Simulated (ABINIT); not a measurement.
A calculation with ABINIT 10.8.3 (patched build) of NbH2 (native input, structure typed inline):

File run.abi:

```
# Pseudopotentials
pp_dirpath "./"
pseudos "Nb.GGA_PBE-JTH.xml, H.GGA_PBE-JTH.xml"

# Structure
acell 3*1.0
rprim
     0.0000000000     4.3114101533     4.3114101533
     4.3114101533     0.0000000000     4.3114101533
     4.3114101533     4.3114101533     0.0000000000
ntypat 2
znucl 41 1
natom 3
typat 1 2 2
xred
     0.0000000000     0.0000000000     0.0000000000
     0.7500000000     0.7500000000     0.7500000000
     0.2500000000     0.2500000000     0.2500000000

# Plane-wave basis
ecut 25.0
pawecutdg 47.0

# k points
kptopt 1
ngkpt 10 10 10
nshiftk 1
shiftk 0.0 0.0 0.0

# Exchange and correlation
ixc 11

# Bands and occupations
nband 12
occopt 3
tsmear 0.00183747

# SCF cycle
nstep 100
tolvrs 1.0e-9

# Output
iomode 3
prtwf 0
prteig 0
prtebands 0
enunit 1
prtden 1
prtvha 1
prtvclmb 1
prtpot 1
```

Potentials or basis: JTH PAW PBE v2.0.

Run with:

```bash
$ abinit run.abi > log 2>&1
```

Question: Write the same calculation in another form: ASE script, structure typed inline.

Answer: As run:

File run.py:

```python
import json, os
import numpy as np
from ase.units import GPa
from ase.calculators.abinit import Abinit, AbinitProfile
from ase import Atoms

atoms = Atoms(['Nb', 'H', 'H'],
              cell=[[0.0, 2.2815, 2.2815], [2.2815, 0.0, 2.2815], [2.2815, 2.2815, 0.0]],
              scaled_positions=[[0.0, 0.0, 0.0], [0.75, 0.75, 0.75], [0.25, 0.25, 0.25]],
              pbc=True)

profile = AbinitProfile(command='abinit', pp_paths=[os.path.abspath('pseudos')])
params = dict(
    pps='pawxml', xc='PBE',
    ecut=680.2847,
    pawecutdg=1278.9352,
    kptopt=1,
    ngkpt=[10, 10, 10],
    nshiftk=1,
    shiftk=[0.0, 0.0, 0.0],
    ixc=11,
    nband=12,
    occopt=3,
    tsmear=0.05,
    nstep=100,
    tolvrs=1e-09,
    prtwf=0,
    prtden=0,
)

atoms.calc = Abinit(profile=profile, directory='run', **params)
energy = atoms.get_potential_energy()
forces = atoms.get_forces()
stress = atoms.get_stress()
print(f'energy {energy:.6f} eV')
print('forces (eV/A)')
print(np.round(forces, 5))
print('stress (GPa, Voigt, tension positive)', np.round(stress / GPa, 4))
json.dump(dict(energy=energy, forces=forces.tolist(), stress=stress.tolist(), cell=atoms.cell.tolist(), frac=atoms.get_scaled_positions(wrap=False).tolist()), open('results.json', 'w'))
```

Potentials or basis: JTH PAW PBE v2.0.

Run with:

```bash
$ python run.py
```

Both were run:

|  | native input, structure typed inline | ASE script, structure typed inline |
| --- | --- | --- |
| Pressure | -0.7 GPa | -0.7 GPa |
| Band gap on the k mesh | none (metal or under the smearing width) | none (metal or under the smearing width) |
| Valence electrons inside the program's atomic spheres | Nb 10.16; H 0.48 | Nb 10.16; H 0.48 |

Keys that steer only the numerical path or the files written may differ.

Timing: two timed runs behind this (PBE single point; inputs of 3 atoms) took 20 s of wall time each, on one thread of Arm Neoverse V1. The hosts were shared with other jobs.
